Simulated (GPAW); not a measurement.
# Zn (P6_3/mmc) in GPAW: settings compared, part 2 of 2

GPAW 26.7.0. Earlier steps stand in the parts before.

**4. Relaxation of cell and atoms, RPBE+D4**

Contents of run.py:

```python
from ase import Atoms
from ase.calculators.mixing import SumCalculator
from ase.filters import FrechetCellFilter
from ase.io import write
from ase.optimize import BFGS
from dftd4.ase import DFTD4
from gpaw import GPAW, PW

atoms = Atoms(['Zn', 'Zn'],
              cell=[[2.67, 0.0, 0.0],
                    [-1.335, 2.3122878281, 0.0],
                    [0.0, 0.0, 4.966]],
              scaled_positions=[[0.6666666667, 0.3333333333, 0.75],
                                [0.3333333333, 0.6666666667, 0.25]],
              pbc=True)

calc = GPAW(mode=PW(600),
            xc='RPBE',
            kpts={'size': (8, 8, 4), 'gamma': True},
            occupations={'name': 'fermi-dirac', 'width': 0.05},
            nbands=21,
            convergence={'density': 1e-05, 'energy': 1e-05},
            maxiter=150,
            txt='gpaw.txt')
atoms.calc = SumCalculator([calc, DFTD4(method='rpbe')])
opt = BFGS(FrechetCellFilter(atoms), trajectory='relax.traj', logfile='-')
done = opt.run(fmax=0.02, steps=40)
calc.write('gs.gpw')
write('result.traj', atoms)
print('Converged:', done)
print('Cell:', atoms.cell.cellpar().round(4))
print('Volume:', round(atoms.get_volume(), 4))
print(atoms.get_scaled_positions().round(5))
```

Run with:

```console
OMP_NUM_THREADS=1 python run.py
```

Results (log left out):

```yaml
Free_energy: -2.9665 eV
Relaxed_volume: 14.23 Å³/atom
Relaxed_cell: a = 2.704 Å, b = 2.704 Å, c = 4.495 Å, α = 90.00°, β = 90.00°, γ = 120.00°
Space_group_after_relaxing_to_0.05_Å: P6_3/mmc (No. 194)
Energy_gained_by_relaxing: 46.5 meV/atom
Ionic_steps: 9
Pressure_after_relaxing: 0.0 GPa
Band_gap_on_the_k_mesh: none (metal or under the smearing width)
Dispersion_energy_per_atom: -0.687 eV
```

Step by step:
```csv
step,energy change (eV),largest force (eV/Å),pressure (GPa),volume (Å³)
1,0.0000,0.0000,-3.78,30.66
2,-0.0073,0.0000,-3.38,30.42
3,-0.0371,0.0001,6.68,26.76
4,-0.0524,0.0002,1.12,28.28
5,-0.0601,0.0001,1.65,28.03
6,-0.0753,0.0001,4.57,27.22
7,-0.0868,0.0001,1.95,27.91
8,-0.0922,0.0001,0.65,28.27
9,-0.0930,0.0001,0.03,28.47
```

Final structure:
```yaml
crystal:
  lattice:
    - [2.70413, 0.00000, 0.00000]
    - [-1.35206, 2.34184, 0.00000]
    - [0.00000, 0.00000, 4.49503]
  atoms:
    - { symbol: Zn, position: [0.66667, 0.33333, 0.75000] }
    - { symbol: Zn, position: [0.33333, 0.66667, 0.25000] }
```

Levels at points of the mesh, in eV from the Fermi level:
```
           k point  band 9  band 10  band 11  band 12  band 13  band 14  band 15  band 16
(0.00, 0.00, 0.00)   -7.57    -7.19    -7.19    -3.40    -1.56    16.00    16.00    17.76
(0.00, 0.00, 0.50)   -7.31    -7.31    -7.31    -7.31     7.13     7.13    17.65    17.65
(0.50, 0.50, 0.00)   -7.11    -7.07    -3.46    -2.77     3.64     3.66     5.27     6.04
(0.50, 0.50, 0.50)   -7.08    -7.08    -2.28    -2.28    -0.08    -0.08    11.24    11.24
```

Caveat: the real-space grid changes only in steps as the cell moves; pairwise dispersion overbinds metals, which lowers pressure and volume.

**5. Relaxation of cell and atoms, rSCAN**

Changes to run.py since step 4:

```diff
@@ -1,3 +1,2 @@
 from ase import Atoms
-from ase.calculators.mixing import SumCalculator
 from ase.filters import FrechetCellFilter
@@ -5,3 +4,2 @@
 from ase.optimize import BFGS
-from dftd4.ase import DFTD4
 from gpaw import GPAW, PW
@@ -17,3 +15,3 @@
 calc = GPAW(mode=PW(600),
-            xc='RPBE',
+            xc='MGGA_X_RSCAN+MGGA_C_RSCAN',
             kpts={'size': (8, 8, 4), 'gamma': True},
@@ -21,8 +19,8 @@
             nbands=21,
-            convergence={'density': 1e-05, 'energy': 1e-05},
+            convergence={'density': 1e-06, 'energy': 1e-06, 'eigenstates': 1e-10},
             maxiter=150,
             txt='gpaw.txt')
-atoms.calc = SumCalculator([calc, DFTD4(method='rpbe')])
+atoms.calc = calc
 opt = BFGS(FrechetCellFilter(atoms), trajectory='relax.traj', logfile='-')
-done = opt.run(fmax=0.02, steps=40)
+done = opt.run(fmax=0.02, steps=100)
 calc.write('gs.gpw')
```

Potentials or basis: GPAW PAW data sets (gpaw-data 1.2.1), pw.

Run with:

```console
OMP_NUM_THREADS=1 python run.py
```

It converged, with:

```
Free energy                            : -31.5951 eV
Relaxed volume                         : 14.09 Å³/atom
Relaxed cell                           : a = 2.692 Å, b = 2.692 Å, c = 4.487 Å, α = 90.00°, β = 90.00°, γ = 120.00°
Space group after relaxing (to 0.05 Å) : P6_3/mmc (No. 194)
Energy gained by relaxing              : 42.6 meV/atom
Ionic steps                            : 12
Pressure after relaxing                : -0.1 GPa
Band gap on the k mesh                 : none (metal or under the smearing width)
```

The path:
| step | energy change (eV) | largest force (eV/Å) | pressure (GPa) | volume (Å³) |
| --- | --- | --- | --- | --- |
| 1 | 0.0000 | 0.0000 | -4.83 | 30.66 |
| 2 | -0.0086 | 0.0000 | -4.21 | 30.36 |
| 3 | -0.0369 | 0.0000 | 1.24 | 28.28 |
| 4 | -0.0397 | 0.0000 | 0.63 | 28.44 |
| 5 | -0.0485 | 0.0001 | -0.72 | 28.67 |
| 6 | -0.0718 | 0.0000 | -1.10 | 28.51 |
| 7 | -0.0135 | 0.0001 | 2.25 | 27.67 |
| 8 | -0.0814 | 0.0000 | -0.18 | 28.22 |
| 9 | -0.0586 | 0.0001 | -0.30 | 28.33 |
| 10 | -0.0837 | 0.0000 | -0.21 | 28.22 |
| 11 | -0.0819 | 0.0000 | 0.09 | 28.14 |
| 12 | -0.0851 | 0.0000 | -0.06 | 28.17 |

Final structure:
```
Zn
1.0
     2.69242    0.00000    0.00000
    -1.34621    2.33170    0.00000
     0.00000    0.00000    4.48742
Zn
2
Direct
  0.66667 0.33333 0.75000
  0.33333 0.66667 0.25000
```

Levels at points of the mesh, in eV from the Fermi level:
```
           k point  band 10  band 11  band 12  band 13  band 14  band 15
(0.00, 0.00, 0.00)    -7.59    -7.59    -3.71    -1.71    16.87    16.87
(0.00, 0.00, 0.50)    -7.72    -7.72    -7.72     7.37     7.37    18.63
(0.50, 0.50, 0.00)    -7.46    -3.74    -2.96     3.75     3.77     5.53
(0.50, 0.50, 0.50)    -7.48    -2.53    -2.53    -0.08    -0.08    11.82
```

Caveat: the real-space grid changes only in steps as the cell moves; the PAW data sets were made with another functional, which shifts forces and pressure a little.

**6. Relaxation of cell and atoms, r2SCAN**

Contents of run.py:

```python
from ase.filters import FrechetCellFilter
from ase.io import read, write
from ase.optimize import FIRE
from gpaw import GPAW, PW

atoms = read('Zn.cif')

calc = GPAW(mode=PW(600),
            xc='MGGA_X_R2SCAN+MGGA_C_R2SCAN',
            kpts={'size': (8, 8, 4), 'gamma': True},
            occupations={'name': 'fermi-dirac', 'width': 0.05},
            nbands=21,
            convergence={'density': 1e-06, 'energy': 1e-06, 'eigenstates': 1e-10},
            maxiter=150,
            txt='gpaw.txt')
atoms.calc = calc
opt = FIRE(FrechetCellFilter(atoms), trajectory='relax.traj', logfile='-')
done = opt.run(fmax=0.05, steps=40)
calc.write('gs.gpw')
write('result.traj', atoms)
print('Converged:', done)
print('Cell:', atoms.cell.cellpar().round(4))
print('Volume:', round(atoms.get_volume(), 4))
print(atoms.get_scaled_positions().round(5))
```

Contents of Zn.cif:

```cif
data_Zn
_cell_length_a 2.67000000
_cell_length_b 2.67000000
_cell_length_c 4.96600000
_cell_angle_alpha 90.00000000
_cell_angle_beta 90.00000000
_cell_angle_gamma 120.00000000
_space_group_name_H-M_alt 'P6_3/mmc'
_space_group_name_Hall '-P 6c 2c'
_space_group_IT_number 194
loop_
_space_group_symop_operation_xyz
'x,y,z'
'-x,-y,-z'
'x-y,x,z+1/2'
'-x+y,-x,-z+1/2'
'-y,x-y,z'
'y,-x+y,-z'
'-x,-y,z+1/2'
'x,y,-z+1/2'
'-x+y,-x,z'
'x-y,x,-z'
'y,-x+y,z+1/2'
'-y,x-y,-z+1/2'
'-y,-x,-z+1/2'
'y,x,z+1/2'
'-x,-x+y,-z'
'x,x-y,z'
'-x+y,y,-z+1/2'
'x-y,-y,z+1/2'
'y,x,-z'
'-y,-x,z'
'x,x-y,-z+1/2'
'-x,-x+y,z+1/2'
'x-y,-y,-z'
'-x+y,y,z'
loop_
_atom_site_label
_atom_site_type_symbol
_atom_site_symmetry_multiplicity
_atom_site_Wyckoff_symbol
_atom_site_fract_x
_atom_site_fract_y
_atom_site_fract_z
_atom_site_occupancy
Zn1 Zn 2 c 0.6666666667 0.3333333333 0.7500000000 1
```

Potentials or basis: GPAW PAW data sets (gpaw-data 1.2.1), pw.

Run with:

```console
OMP_NUM_THREADS=1 python run.py
```

gpaw.txt:

```text
__  _  _
 | _ |_)|_||  |
 |__||  | ||/\| - 26.7.0

Input parameters:
  mode=PW(ecut=600.0),
  convergence={'density': 1e-06, 'energy': 1e-06, 'eigenstates': 1e-10},
  kpts=MonkhorstPack(size=(8, 8, 4), gamma=True),
  maxiter=150,
  nbands=21,
  occupations=Occupations(name='fermi-dirac', width=0.05),
  xc=XC(name='MGGA_X_R2SCAN+MGGA_C_R2SCAN')

Diagonalizing LCAO Hamiltonian
Converting LCAO to pw mode

          Zn

        Zn

Atoms  # Å, Bohr magnetons
|   | symbol |         x |        y |        z |    initial magnetic moments |
|---|--------|-----------|----------|----------|-----------------------------|
| 0 |     Zn |  1.335000 | 0.770763 | 3.724500 | ( 0.0000,  0.0000,  0.0000) |
| 1 |     Zn | -0.000000 | 1.541525 | 1.241500 | ( 0.0000,  0.0000,  0.0000) |

Unit cell  # Å
| periodic |         x |        y |        z |  lengths |     angles |
|----------|-----------|----------|----------|----------|------------|
|      yes |  2.670000 | 0.000000 | 0.000000 | 2.670000 |  90.000000 |
|      yes | -1.335000 | 2.312288 | 0.000000 | 2.670000 |  90.000000 |
|      yes |  0.000000 | 0.000000 | 4.966000 | 4.966000 | 120.000000 |

Number of symmetries: 12
Symmetry operations  # r_c * U_cc + t_c -> r_c
|    | kind |            matrix            |
|----|------|------------------------------|
|  0 |  σ   |  1, 1, 0,  0,-1, 0,  0, 0, 1 |
|  1 |  S6  |  1, 1, 0, -1, 0, 0,  0, 0,-1 |
|  2 |  E   |  1, 0, 0,  0, 1, 0,  0, 0, 1 |
|  3 |  C2  |  1, 0, 0, -1,-1, 0,  0, 0,-1 |
|  4 |  C2  |  0, 1, 0,  1, 0, 0,  0, 0,-1 |
|  5 |  C3  |  0, 1, 0, -1,-1, 0,  0, 0, 1 |
|  6 |  S6  |  0,-1, 0,  1, 1, 0,  0, 0,-1 |
|  7 |  σ   |  0,-1, 0, -1, 0, 0,  0, 0, 1 |
|  8 |  σ   | -1, 0, 0,  1, 1, 0,  0, 0, 1 |
[... 827 lines left out ...]
No gap
No difference between direct/indirect transitions

Stress tensor  # eV/Ang^3
|        x |         y |         z |
|----------|-----------|-----------|
| 0.003894 |  0.000000 |  0.000000 |
| 0.000000 |  0.003894 | -0.000000 |
| 0.000000 | -0.000000 |  0.030007 |

Forces  # eV/Ang
|        x |       y |        z |
|----------|---------|----------|
|  0.00000 | 0.00000 | -0.00000 |  # Zn   0
| -0.00000 | 0.00000 |  0.00000 |  # Zn   1
[... 206 lines left out ...]
Stress tensor  # eV/Ang^3
|         x |         y |        z |
|-----------|-----------|----------|
| -0.006526 | -0.000000 | 0.000000 |
|  0.000000 | -0.006526 | 0.000000 |
|  0.000000 |  0.000000 | 0.025197 |

Forces  # eV/Ang
|       x |        y |        z |
|---------|----------|----------|
| 0.00000 | -0.00000 | -0.00000 |  # Zn   0
| 0.00000 |  0.00000 |  0.00000 |  # Zn   1

Interpolating wave functions to new cell

          Zn
[... 221 lines left out ...]
Atoms  # Å, Bohr magnetons
|   | symbol |         x |        y |        z |    initial magnetic moments |
|---|--------|-----------|----------|----------|-----------------------------|
| 0 |     Zn |  1.312493 | 0.757768 | 3.539100 | ( 0.0000,  0.0000,  0.0000) |
| 1 |     Zn | -0.000000 | 1.515536 | 1.179701 | ( 0.0000,  0.0000,  0.0000) |

Unit cell  # Å
| periodic |         x |        y |         z |  lengths |     angles |
|----------|-----------|----------|-----------|----------|------------|
|      yes |  2.624985 | 0.000000 | -0.000000 | 2.624985 |  90.000000 |
|      yes | -1.312493 | 2.273304 |  0.000000 | 2.624985 |  90.000000 |
|      yes |  0.000000 | 0.000000 |  4.718801 | 4.718801 | 120.000000 |

Number of symmetries: 12
Symmetry operations  # r_c * U_cc + t_c -> r_c
|    | kind |            matrix            |
|----|------|------------------------------|
|  0 |  σ   |  1, 1, 0,  0,-1, 0,  0, 0, 1 |
|  1 |  S6  |  1, 1, 0, -1, 0, 0,  0, 0,-1 |
|  2 |  E   |  1, 0, 0,  0, 1, 0,  0, 0, 1 |
|  3 |  C2  |  1, 0, 0, -1,-1, 0,  0, 0,-1 |
|  4 |  C2  |  0, 1, 0,  1, 0, 0,  0, 0,-1 |
|  5 |  C3  |  0, 1, 0, -1,-1, 0,  0, 0, 1 |
|  6 |  S6  |  0,-1, 0,  1, 1, 0,  0, 0,-1 |
|  7 |  σ   |  0,-1, 0, -1, 0, 0,  0, 0, 1 |
|  8 |  σ   | -1, 0, 0,  1, 1, 0,  0, 0, 1 |
[... 1071 lines left out ...]
Atoms  # Å, Bohr magnetons
|   | symbol |         x |        y |        z |    initial magnetic moments |
|---|--------|-----------|----------|----------|-----------------------------|
| 0 |     Zn |  1.349049 | 0.778874 | 3.344696 | ( 0.0000,  0.0000,  0.0000) |
| 1 |     Zn | -0.000000 | 1.557748 | 1.114912 | ( 0.0000,  0.0000,  0.0000) |

Unit cell  # Å
| periodic |         x |        y |         z |  lengths |     angles |
|----------|-----------|----------|-----------|----------|------------|
|      yes |  2.698098 | 0.000000 | -0.000000 | 2.698098 |  90.000000 |
|      yes | -1.349049 | 2.336622 |  0.000000 | 2.698098 |  90.000000 |
|      yes |  0.000000 | 0.000000 |  4.459608 | 4.459608 | 120.000000 |

Number of symmetries: 12
Symmetry operations  # r_c * U_cc + t_c -> r_c
|    | kind |            matrix            |
|----|------|------------------------------|
|  0 |  σ   |  1, 1, 0,  0,-1, 0,  0, 0, 1 |
|  1 |  S6  |  1, 1, 0, -1, 0, 0,  0, 0,-1 |
|  2 |  E   |  1, 0, 0,  0, 1, 0,  0, 0, 1 |
|  3 |  C2  |  1, 0, 0, -1,-1, 0,  0, 0,-1 |
|  4 |  C2  |  0, 1, 0,  1, 0, 0,  0, 0,-1 |
|  5 |  C3  |  0, 1, 0, -1,-1, 0,  0, 0, 1 |
|  6 |  S6  |  0,-1, 0,  1, 1, 0,  0, 0,-1 |
|  7 |  σ   |  0,-1, 0, -1, 0, 0,  0, 0, 1 |
|  8 |  σ   | -1, 0, 0,  1, 1, 0,  0, 0, 1 |
[... 1260 lines left out ...]
No gap
No difference between direct/indirect transitions

Stress tensor  # eV/Ang^3
|         x |        y |         z |
|-----------|----------|-----------|
|  0.000767 | 0.000000 |  0.000000 |
| -0.000000 | 0.000767 | -0.000000 |
|  0.000000 | 0.000000 | -0.001719 |

Forces  # eV/Ang
|       x |        y |        z |
|---------|----------|----------|
| 0.00000 | -0.00000 |  0.00002 |  # Zn   0
| 0.00000 |  0.00000 | -0.00002 |  # Zn   1

# Writing to gs.gpw (mode='')
```

stdout:

```text
Step          Energy          fmax
FIRE:    0      -15.665429        0.542544
FIRE:    1      -15.670527        0.523438
FIRE:    2      -15.679031        0.488956
FIRE:    3      -15.688376        0.444587
FIRE:    4      -15.696357        0.366477
FIRE:    5      -15.701449        0.208444
[... 9 lines left out ...]
FIRE:   15      -15.743689        0.065494
FIRE:   16      -15.743867        0.024406
Converged: True
Cell: [  2.702    2.702    4.4917  90.      90.     120.    ]
Volume: 28.3996
[[0.66667 0.33333 0.75   ]
 [0.33333 0.66667 0.25   ]]
```

Results:

| Item | Value |
| --- | --- |
| Free energy | -15.7439 eV |
| Relaxed volume | 14.20 Å³/atom |
| Relaxed cell | a = 2.702 Å, b = 2.702 Å, c = 4.492 Å, α = 90.00°, β = 90.00°, γ = 120.00° |
| Space group after relaxing (to 0.05 Å) | P6_3/mmc (No. 194) |
| Energy gained by relaxing | 40.1 meV/atom |
| Ionic steps | 17 |
| Pressure after relaxing | 0.0 GPa |
| Band gap on the k mesh | none (metal or under the smearing width) |

The path:
| step | energy change (eV) | largest force (eV/Å) | pressure (GPa) | volume (Å³) |
| --- | --- | --- | --- | --- |
| 1 | 0.0000 | 0.0000 | -4.31 | 30.66 |
| 2 | -0.0050 | 0.0000 | -3.92 | 30.47 |
| 3 | -0.0134 | 0.0000 | -3.14 | 30.11 |
| 4 | -0.0227 | 0.0000 | -2.02 | 29.63 |
| 5 | -0.0309 | 0.0000 | -0.65 | 29.09 |
| 6 | -0.0363 | 0.0001 | 0.80 | 28.57 |
| 7 | -0.0381 | 0.0001 | 1.81 | 28.16 |
| 8 | -0.0468 | 0.0000 | 2.08 | 27.90 |
| 9 | -0.0579 | 0.0000 | 2.31 | 27.77 |
| 10 | -0.0714 | 0.0001 | 2.11 | 27.83 |
| 11 | -0.0784 | 0.0001 | 1.08 | 28.10 |
| 12 | -0.0785 | 0.0001 | 1.02 | 28.12 |
| 13 | -0.0789 | 0.0001 | 0.89 | 28.15 |
| 14 | -0.0793 | 0.0001 | 0.72 | 28.20 |
| 15 | -0.0797 | 0.0001 | 0.50 | 28.26 |
| 16 | -0.0800 | 0.0000 | 0.26 | 28.33 |
| 17 | -0.0802 | 0.0000 | 0.01 | 28.40 |

Final structure:
```
Zn
1.0
     2.70199    0.00000    0.00000
    -1.35100    2.33999    0.00000
     0.00000    0.00000    4.49173
Zn
2
Direct
  0.66667 0.33333 0.75000
  0.33333 0.66667 0.25000
```

Caveat: the real-space grid changes only in steps as the cell moves; the PAW data sets were made with another functional, which shifts forces and pressure a little.

**7. Overview**

| task | level | potentials or basis | cell | k mesh | maxiter | optimizer | fmax | max steps | other keys | gap on the mesh (eV) | pressure (GPa) | relaxed volume (Å³/atom) |
| --- | --- | --- | --- | --- | --- | --- | --- | --- | --- | --- | --- | --- |
| single point | PBE | GPAW PAW data sets (gpaw-data 1.2.1), pw | as given | 18 × 18 × 9 | 50 | - | - | - | several, not listed | none | -1.2 | - |
| relaxation of cell and atoms | revPBE+D3(BJ) | the program's PAW data sets (release 1.2.1) made for this functional, pw | relaxed | 8 × 8 × 4 | 150 | BFGS | 0.02 eV/Å | 100 | - | none | -0.2 | 13.71 |
| relaxation of cell and atoms | RPBE+D4 | the program's PAW data sets (release 1.2.1) made for this functional, pw | relaxed | 8 × 8 × 4 | 150 | BFGS | 0.02 eV/Å | 40 | - | none | 0.0 | 14.23 |
| relaxation of cell and atoms | rSCAN | GPAW PAW data sets (gpaw-data 1.2.1), pw | relaxed | 8 × 8 × 4 | 150 | BFGS | 0.02 eV/Å | 100 | - | none | -0.1 | 14.09 |
| relaxation of cell and atoms | r2SCAN | GPAW PAW data sets (gpaw-data 1.2.1), pw | relaxed | 8 × 8 × 4 | 150 | FIRE | 0.05 eV/Å | 40 | - | none | 0.0 | 14.20 |

Alike in all rows: no spin polarisation; cutoff (eV) 600; smearing fermi-dirac 0.05 eV.

Caveats: the real-space grid changes only in steps as the cell moves (some runs); pairwise dispersion overbinds metals, which lowers pressure and volume (some runs); the PAW data sets were made with another functional, which shifts forces and pressure a little (some runs); the volume moved by -11 % from the deposited cell, more than functionals usually miss (some runs).

Absolute energies hang on the potentials; compare differences alone.
